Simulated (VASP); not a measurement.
Here is a VASP 6.6.1 calculation.

The input INCAR:

```
  PREC = Accurate
  ENCUT = 600
  EDIFF = 1E-7
  ISMEAR = 0
  SIGMA = 0.03
  LREAL = False
  LASPH = True
  NELM = 80
  ALGO = Normal
  ISIF = 3
  LWAVE = False
  LCHARG = False
  IBRION = 2
  NSW = 90
  EDIFFG = -0.005
  KPAR = 4
```

Contents of KPOINTS:

```
Automatic mesh
0
Gamma
  8 8 2
```

The input POSCAR:

```
La2Bi2S4OF                              
1.0
    4.0152420362      0.0000000000      0.0000000000
    0.0000000000      4.0152420362     -0.0000000000
   -0.0000000000     -0.0000000000     12.9184266684
  La              Bi              S               O               F             
     2     2     4     1     1
Direct
     0.5000000000000000    0.0000000000000000    0.1066402617596383
     0.0000000000000000    0.5000000000000000    0.8933597382403617
     0.5000000000000000    0.0000000000000000    0.6153282870222547
     0.0000000000000000    0.5000000000000000    0.3846717129777452
     0.5000000000000000    0.0000000000000000    0.3790378263109496
     0.0000000000000000    0.5000000000000000    0.6209621736890506
     0.5000000000000000    0.0000000000000000    0.8159641805482876
     0.0000000000000000    0.5000000000000000    0.1840358194517125
     0.5000000000000000    0.5000000000000000    0.0000000000000000
     0.0000000000000000    0.0000000000000000    0.0000000000000000
```

Potentials or basis: VASP PAW LDA potentials, release 64 (La, Bi_d, S, O, F).

The run is started by

```bash
$ cat potpaw_LDA.64/La/POTCAR potpaw_LDA.64/Bi_d/POTCAR potpaw_LDA.64/S/POTCAR potpaw_LDA.64/O/POTCAR potpaw_LDA.64/F/POTCAR > POTCAR
$ mpirun -np 4 vasp_std > vasp.out
```

Question: Estimate the band gap on the k mesh.

Answer: None (metal or under the smearing width).

Question: What does it give for the space group after relaxing (to 0.05 Å)?

Answer: P-4m2 (No. 115).

Final structure:
```yaml
crystal:
  lattice:
    - [4.01383, 0.00000, 0.00000]
    - [0.00000, 4.01383, 0.00000]
    - [0.00000, 0.00000, 12.92961]
  atoms:
    - { symbol: La, position: [0.50000, 0.00000, 0.10664] }
    - { symbol: La, position: [0.00000, 0.50000, 0.89336] }
    - { symbol: Bi, position: [0.50000, 0.00000, 0.61528] }
    - { symbol: Bi, position: [0.00000, 0.50000, 0.38472] }
    - { symbol: S, position: [0.50000, 0.00000, 0.37946] }
    - { symbol: S, position: [0.00000, 0.50000, 0.62054] }
    - { symbol: S, position: [0.50000, 0.00000, 0.81585] }
    - { symbol: S, position: [0.00000, 0.50000, 0.18415] }
    - { symbol: O, position: [0.50000, 0.50000, 0.00000] }
    - { symbol: F, position: [0.00000, 0.00000, 0.00000] }
```

Caveat: spin-orbit coupling is left out, which moves the levels of the heavy elements; an odd number of electrons without spin polarisation forces a metal; a magnetic or distorted state may lie lower.

Timing: the LDA cell relaxation behind this (10 atoms in its input) took 8.6 min of wall time on 4 MPI ranks of Intel Xeon 6975P-C (Granite Rapids). The host was shared with other jobs, which can slow a run.
